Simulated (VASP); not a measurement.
# YC2 in VASP: the effect of Hubbard term

Crystal: YC2.

```xyz
3
Lattice="-1.8385 1.8385 3.0941 1.8385 -1.8385 3.0941 1.8385 1.8385 -3.0941" Properties=species:S:1:pos:R:3 pbc="T T T"
Y     0.0000    0.0000    0.0000
C     0.0000    0.0000    3.7432
C     0.0000    0.0000    2.4450
```

Alike in all runs:

```yaml
Program: VASP 6.6.1
Task: single point
Functional: r2SCAN
Potentials_or_basis: VASP PAW PBE potentials, release 64 (Y_sv, C)
Cutoff: 520 eV
k_mesh: 10 × 10 × 10
Occupations: fermi-dirac, width 0.05 eV
Spin: no spin polarisation
Further_INCAR_settings: ALGO = Normal; EDIFF = 1e-06; NBANDS = 16
```

Question: One run gave: pressure 5.2 GPa; largest force 0.18 eV/Å. Which Hubbard term did it use?
A. Y d U = 6 eV
B. none
C. Y d U = 3 eV
D. Y d U = 8 eV
E. Y d U = 2 eV

Answer: C.

```tsv
Hubbard term	pressure (GPa)	largest force (eV/Å)
none	-0.4	0.18
Y d U = 2 eV	3.3	0.18
Y d U = 3 eV	5.2	0.18
Y d U = 4 eV	7.1	0.18
Y d U = 5 eV	8.9	0.19
Y d U = 6 eV	10.8	0.21
Y d U = 8 eV	14.4	0.27
```

Caveats: the PAW data sets were made with another functional, which shifts forces and pressure a little; U without spin polarisation on a metal has little footing (some runs); the U is typed as a test and isn't derived for this compound (some runs).

Wall time of the runs with 3 atoms in the input: r2SCAN+U single point (6 runs), 4.5 to 5.1 min each; r2SCAN single point, 4.7 min. They ran on one MPI rank of AMD EPYC 9R45 (Zen 5). Launch command: `mpirun -np 1 vasp_std > vasp.out`. This isn't a like-for-like benchmark. The hosts were shared with other jobs.
